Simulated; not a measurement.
# TiAu: magnetic anisotropy

The task here is to estimate one member of a computed series from the others.

Method: DFT PBE, with the methods named in each step.

3 further runs of the same task are left out: 3 set aside as unsound or not needed.

## The system as given

The structure is hexagonal, space group P-6m2 (No. 187). Conventional cell: a = 2.915 Å, b = 2.915 Å, c = 4.782 Å, α = 90.00°, β = 90.00°, γ = 120.00°. Around Ti (site symmetry -6m2) lie 6 Ti at 2.91 Å and 6 Au at 2.92 Å. Around Au (site symmetry -6m2) lie 6 Au at 2.91 Å and 6 Ti at 2.92 Å.

As a file:

```
Ti Au
1.0
     2.91450    0.00000    0.00000
    -1.45725    2.52403    0.00000
     0.00000    0.00000    4.78172
Ti Au
1 1
Direct
  0.00000 0.00000 0.00000
  0.33333 0.66667 0.50000
```

Atoms are numbered in the order of the input: Ti1, Au2.

The first run:

input.yaml

```yaml
crystal:
  lattice:
    - [2.9145020752, 0.0, 0.0]
    - [-1.4572510376, 2.5240328366, 0.0]
    - [0.0, 0.0, 4.7817189]
  atoms:
    - { symbol: Ti, position: [0.0, 0.0, 0.0], spin: 1.0 }
    - { symbol: Au, position: [0.3333333333, 0.6666666667, 0.5] }
magnetization:
  spin_polarized: true
kpoints:
  mp_grid: { grid: [10, 10, 5] }
scf:
  occupations: { method: fermi_dirac, width: 0.025 }
  lower_state_search: "off"
hamiltonian:
  xc: pbe
  pseudopotentials: { kind: paw }
output:
  forces: true
  stress: true
  eigenvalues: true
```

Command:

```sh
$ dft run input.yaml --threads 3 --pin off --max-ram 6144MiB --backend cpu --events-out ev --progress --plain --runs-dir out
```

Steps of the session up to this table: Collinear moments without spin-orbit coupling, PAW; Collinear moments without spin-orbit coupling, LAPW; Spin-orbit coupling, moments along 001, LAPW; Spin-orbit coupling, moments along 100, LAPW; Spin-orbit coupling, moments along 001, PAW; Spin-orbit coupling, moments along 100, PAW.

One of the session's tables, all rows but one given; the rest of the session is left out.

```
               method  direction  largest spin moment (μB)
LAPW, self-consistent        001                      0.56
LAPW, self-consistent        100                      0.57
 PAW, self-consistent        001                         ?
 PAW, self-consistent        100                      0.51
```

**Question.** Estimate the row for PAW, self-consistent, 001.

As computed: largest spin moment (μB): 0.50. In the column «largest spin moment (μB)» it is the lowest.

Limits of these values: Shape anisotropy and temperature are left out.

Timing: 6 timed runs behind this (inputs of 2 atoms) took 4.1 s to 5.6 min of wall time each (median 45 s), on 3 threads of Arm Neoverse V2. The hosts were shared, and the program was a development build.
